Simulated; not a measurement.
The system is TiRh.

```
Rh Ti
1.0
     3.11520    0.00000    0.00000
     0.00000    3.11520    0.00000
     0.00000    0.00000    3.11520
Rh Ti
1 1
Cartesian
  0.0000 0.0000 0.0000
  1.5576 1.5576 1.5576
```

The cell comes from a database or a generator and needn't be the stable form of this composition.

Base run:

* Program: an electronic-structure code
* Functional: r2SCAN
* Potentials or basis: all-electron LAPW, scalar-relativistic
* Cutoff: 263 eV
* Density cutoff: 1053 eV
* Basis error allowed: 0.001 eV/atom
* k mesh: 9 × 9 × 9
* Occupations: fermi-dirac, width 0.05 eV
* Spin: no spin polarisation

Its results: pressure -4.5 GPa.

The run is repeated on the same cell with these changes: functional from r2SCAN to PBEsol. What comes out?

Pressure -8.0 GPa.

Not every run made on this cell is shown here.

Timing: of two timed runs behind this (inputs of 2 atoms), the shorter took 11 s of wall time and the longer 15 s, on one thread of Arm Neoverse V2 or Intel Xeon at 2.7 GHz. The hosts were shared, and the program was a development build.
